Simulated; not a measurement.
Single points with r2SCAN, PAW, spin-restricted, at the geometries given.

Task: Rank them by the largest positive Bader charge, smallest first.
A.
SiO2 (500 eV, 6×6×5 mesh on the cell that ran, as a rule the primitive one, cold 0.0464 eV)
```cif
data_structure
_symmetry_space_group_name_H-M 'P3_221'
_symmetry_Int_Tables_number 154
_cell_length_a 4.9327
_cell_length_b 4.9327
_cell_length_c 5.4338
_cell_angle_alpha 90.000
_cell_angle_beta 90.000
_cell_angle_gamma 120.000
_cell_volume 114.50
loop_
_atom_site_label
_atom_site_type_symbol
_atom_site_symmetry_multiplicity
_atom_site_Wyckoff_symbol
_atom_site_fract_x
_atom_site_fract_y
_atom_site_fract_z
_atom_site_occupancy
Si1 Si 3 a 0.46770 0.00000 0.66667 1
O1 O 6 c 0.41320 0.27080 0.78360 1
```
B.
Zr3Ag (500 eV, 8×8×9 mesh on the cell that ran, as a rule the primitive one, gaussian 0.0521 eV)
```
Ag Zr
1.0
     4.55053    0.00000    0.00000
     0.00000    4.55053    0.00000
     0.00000    0.00000    3.97250
Ag Zr
1 3
Cartesian
  0.0000 0.0000 0.0000
  2.2753 2.2753 0.0000
  0.0000 2.2753 1.9862
  2.2753 0.0000 1.9862
```
C.
BaTiO3 (500 eV, 4×7×7 mesh on the cell that ran, as a rule the primitive one, fermi-dirac 0.0241 eV)
```cif
data_structure
_symmetry_space_group_name_H-M 'Amm2'
_symmetry_Int_Tables_number 38
_cell_length_a 3.9305
_cell_length_b 5.6000
_cell_length_c 5.6198
_cell_angle_alpha 90.000
_cell_angle_beta 90.000
_cell_angle_gamma 90.000
_cell_volume 123.70
loop_
_atom_site_label
_atom_site_type_symbol
_atom_site_symmetry_multiplicity
_atom_site_Wyckoff_symbol
_atom_site_fract_x
_atom_site_fract_y
_atom_site_fract_z
_atom_site_occupancy
Ba1 Ba 2 a 0.00000 0.00000 0.00000 1
Ti1 Ti 2 b 0.50000 0.50000 0.01700 1
O1 O 2 a 0.00000 0.50000 0.98900 1
O2 O 4 e 0.50000 0.25610 0.24843 1
```

Result: B (+0.67 e), C (+2.31 e), A (+3.36 e).

Origins: BaTiO3, a database entry at a rescaled volume; SiO2, a database entry at a rescaled volume; Zr3Ag, a database entry at a rescaled volume. Caveats for one or more cells: many states at the Fermi level without spin polarisation, so a magnetic state may lie lower.

Run times: 3 timed runs behind this (inputs of 4 to 10 atoms) needed 55 s to 2.9 min of wall time each, on one thread (processor not recorded). The program was a development build.
